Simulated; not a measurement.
Crystal: GeSe.

```
CELL_PARAMETERS angstrom
0.00000 2.80845 2.80845
2.80845 0.00000 2.80845
2.80845 2.80845 0.00000
ATOMIC_POSITIONS crystal
Se 0.50000 0.50000 0.50000
Ge 0.00000 0.00000 0.00000
```

Measurements of this composition are mostly on another form, of space group No. 62.

Below is the output of the program for this cell. Logs are shortened: lines on timing, memory, paths and dates and some standing lists are left out, and cuts for length are marked.

```text
Warning: of Ge the run reads no dataset of the core that `hamiltonian.pseudopotentials.core` asks for: this build lists none beside the file that it uses, or the input names that file
Warning: RAYON_NUM_THREADS=1 ignored (pool sized by the plan → 1); use --threads N
crystal.space_group: 225 is read as Fm-3m: the typed cell holds Se4Ge4 (Se 4b, Ge 4a). Least distances (Å): Se–Se 3.972, Se–Ge 2.808, Ge–Ge 3.972
crystal.space_group generates its sites in this order, which a site index counts, at these fractional coordinates of the primitive cell where crystal.reduce_to_primitive is true, and else of the cell that is read (crystal.supercell repeats the list replica by replica, and crystal.defects acts on that): 0: Se [0.500000, 0.500000, 0.500000]; 1: Ge [0.000000, 0.000000, 0.000000];
Engine: dft, x86_64-unknown-linux-gnu
Pseudopotentials: kind: paw
Pseudopotential: Se, paw, valence charge 16, recommended cutoff 420 eV (normal), Se.paw
Pseudopotential: Ge, paw, valence charge 14, recommended cutoff 420 eV (normal), Ge.paw
Functional definition: SPW92
  exchange = slater_x
  correlation = pw_c
Crystal: 2 atoms, lattice volume = 44.303 Å³
Basis set: ecut = 420 eV, 893 PW (Γ)
Bands: 19, of which v1, the nominal top of the filled ones, is band 15 counted from 1 (14 counted from 0)
Symmetry: 48 space group operations
Space group: Fm-3m (ITA 225), of the structure as read, at distance tolerance 3.5e-5 Å
k-points: 29 of 512
Non-local potential: Se, projectors of the file, l = 0: 2, l = 1: 2, l = 2: 3, l = 3: 1
Non-local potential: Ge, projectors of the file, l = 0: 2, l = 1: 2, l = 2: 3, l = 3: 1
PAW form: soft (Blöchl's): semilocal exchange-correlation on the pseudo side does not see the compensation charge
PAW frozen core: Se, regenerated for the run's functional, and the local potential with it (the file was generated under x = pbe(κ = 0.804, μ = 0.2195149727645171), c = pbe(β = 0.06672455060314922))
PAW frozen core: Ge, regenerated for the run's functional, and the local potential with it (the file was generated under x = pbe(κ = 0.804, μ = 0.2195149727645171), c = pbe(β = 0.06672455060314922))
PAW one-centre angular grid: Se, 590 points (default); XC on 64 Gauss nodes
PAW one-centre angular grid: Ge, 590 points (default); XC on 64 Gauss nodes
Initial density: superposition of atomic densities (neutral atoms: chi_scale 0, normalization atom), corrected by the library's trained network
Initial wavefunctions: pseudopotential atomic-orbital guess
[... 17 lines left out ...]
  greatest PAW one-centre occupation: 1.000 electrons in one spin orbital (limit 2), on the Se atom at site 0 (counted from 0), in its partial waves of l = 2
SCF converged after 7 iterations
Free energy (F): -9599.425317 eV
Harris-Foulkes:  -9599.425317 eV  (|F-HF|=4.80e-8)
Internal energy: -9599.425317 eV  (E = F + TS)
E sigma→0 (E₀):  -9599.425317 eV
Fermi energy:    9.300498 eV
--- Per-component energies (eV) ---
  E_band       = -516.084904
  E_kinetic    = 228.389885
  E_local      = -4556.237593  (includes V_loc(G=0)·N_el)
  E_nonlocal   = -172.661210
  E_hartree    = 2120.294312
  E_xc         = -178.660467
  E_vxc        = -163.236639  (∫ρ·V_xc dr)
  E_paw        = -3762.520125  (= ΣΔE_a)
  E_vpaw       = -92.937612  (= ΣTr[D̂ρ^β])
  E_aug_tail   = -0.000232  (compensation charges beyond the density's cutoff)
  E_ewald      = -3282.155575
  E_core_change = 4.125688  (= ΣΔE_core)
  E_smearing   = -0.000000  (= −TS)
  E_closure    = -0.000000  (closes the sum)
  Σ components = -9599.425317   (vs F -9599.425317, Δ=0.00e0)
--- Forces (eV/Å), atoms counted from 1 ---
  atom   1  Se     0.00000000     0.00000000    -0.00000000
  atom   2  Ge     0.00000000     0.00000000     0.00000000
  max |Σ_I F_I| component: 5.67e-31 eV/Å
--- Stress (GPa, compression-positive) ---
       -3.449846      -0.000000      -0.000000
       -0.000000      -3.449846      -0.000000
        0.000000      -0.000000      -3.449846
  P = ⅓ Tr σ = -3.4498 GPa (-34.498 kbar)
--- E_xc of listed functionals on the converged density (eV per cell; not total energies) ---
  on the closing iteration's output density plus the core of the run's pseudopotentials (for a meta-GGA, its output tau too, plus the cores' where a run under it adds that), as the run's own E_xc is; on PAW an entry holds the one-centre parts besides; self-consistent for lda alone
  E_xc = -4564.601143  pbe
  E_xc = -4478.299019  pbesol
  E_xc = -4576.270621  rpbe
  E_xc = -4572.916630  revpbe
  E_xc = -4585.765310  blyp
  E_xc = -4581.360311  r2scan
--- Band table (eV; the first three rows and the last of 29) ---
  k-point 0: bands = ["-38.8491", "-38.8491", "-38.8470", "-38.8470", "-38.8470", "-15.8651", "-15.8651", "-15.8614", "-15.8614", "-15.8614", "-5.5801", "3.7310", "7.0628", "7.0628", "7.0628", "13.3666", "13.3666", "13.3666", "15.3629"]
  k-point 1: bands = ["-38.8491", "-38.8491", "-38.8470", "-38.8470", "-38.8470", "-15.8655", "-15.8655", "-15.8612", "-15.8608", "-15.8608", "-5.4263", "3.0205", "7.0728", "7.0728", "7.5123", "12.5883", "12.5883", "12.6072", "15.3429"]
  k-point 2: bands = ["-38.8491", "-38.8491", "-38.8469", "-38.8469", "-38.8469", "-15.8664", "-15.8664", "-15.8609", "-15.8592", "-15.8592", "-4.9959", "1.6417", "7.1271", "7.1271", "8.1999", "11.3202", "11.3202", "11.3278", "15.8417"]
  k-point 28: bands = ["-38.8492", "-38.8490", "-38.8468", "-38.8468", "-38.8466", "-15.8721", "-15.8648", "-15.8593", "-15.8593", "-15.8544", "-3.6930", "0.9325", "3.8673", "3.8673", "8.4216", "10.4212", "14.8306", "14.8306", "16.5336"]
```

Problem. What input gives this log?

Solution. Ladder of functionals with LDA, no spin polarisation. The files as run (others can give the same):

input.yaml
```yaml
crystal:
  lattice: { a: 5.61690731, b: 5.61690731, c: 5.61690731, alpha: 90.0, beta: 90.0, gamma: 90.0 }
  space_group: 225
  reduce_to_primitive: true
  atoms:
    - { symbol: Se, wyckoff: "4b", position: [0.5, 0.0, 0.0] }
    - { symbol: Ge, wyckoff: "4a", position: [0.0, 0.0, 0.0] }
hamiltonian:
  xc: lda
  pseudopotentials: { kind: paw, core: small }
kpoints:
  mp_grid: { grid: [8, 8, 8] }
scf:
  occupations: { method: fixed }
output:
  forces: true
  stress: true
  eigenvalues: true
  xc_energy_on_converged_density: [pbe, pbesol, rpbe, revpbe, blyp, r2scan]
  write_density: true
  write_potential: true
  elf: true
  volumetric_format: npy
```

Potentials or basis: built-in PAW.
Run with:
```sh
$ dft run input.yaml --threads 1 --pin off --max-ram 2560MiB --backend cpu --events-out ev --progress --plain --runs-dir out
```

Caveat: the PAW data sets come from PBE, with cores solved anew for the run's functional, which leaves a small shift of forces and pressure.

The run behind this (2 atoms in its input) took 2.6 s of wall time on one thread of AMD EPYC 7B13 (Zen 3), with a peak memory of 0.44 GiB. The host was shared, and the program was a development build.
